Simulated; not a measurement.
# CoO: which magnetic state is lowest?

Computed with DFT r2SCAN, scalar-relativistic, plane waves, PAW.

```
Co O
1.0
     1.50547    0.86918    2.43993
    -1.50547    0.86918    2.43993
     0.00000   -1.73837    2.43993
Co O
1 1
Direct
  0.00000 0.00000 0.00000
  0.50000 0.50000 0.50000
```

- plane-wave cutoff: 500 eV
- Γ-centred k-mesh: 12×12×12
- occupation rule: Gaussian smearing, 0.02 eV
- list of starting moments (μB, in atom order): 3 1
- check for lower electronic states after the SCF: on

Each order was relaxed in cell and atoms. A propagation vector, in units of the reciprocal vectors, doubles the cell, which takes an equally dense mesh. No Hubbard U is used, and semilocal functionals often make open-shell oxides metallic. Site moments are spin moments in atom-centred spheres that scale with the neighbour distance. The states are those that the runs reached from these starts; a lower one can exist.

Task: Order the starts by the energy of the state that they reach, lowest first.
A. antiferromagnetic, doubled cell, propagation vector (1/2, 1/2, 1/2)
B. no spin
C. ferromagnetic

Result: A (0.00 meV/atom), C (52.7 meV/atom), B (515 meV/atom).

| start | ends | energy above lowest (meV/atom) | site moments (μB) | gap on mesh (eV) | volume (Å³/atom) |
| --- | --- | --- | --- | --- | --- |
| no spin | non-magnetic | 515 | none over 0.05 | metal | 8.37 |
| ferromagnetic | ferromagnetic | 52.7 | Co +2.60, O +0.28 | 0.42 | 9.60 |
| antiferromagnetic, doubled cell, propagation vector (1/2, 1/2, 1/2) | antiferromagnetic | 0.00 | Co +2.51, Co -2.51 | 0.86 | 9.46 |

Cost: 3 runs of about 8.4 core-minutes in all, on Intel Xeon Processor @ 2.50GHz (Skylake/Cascade Lake) (shared hosts).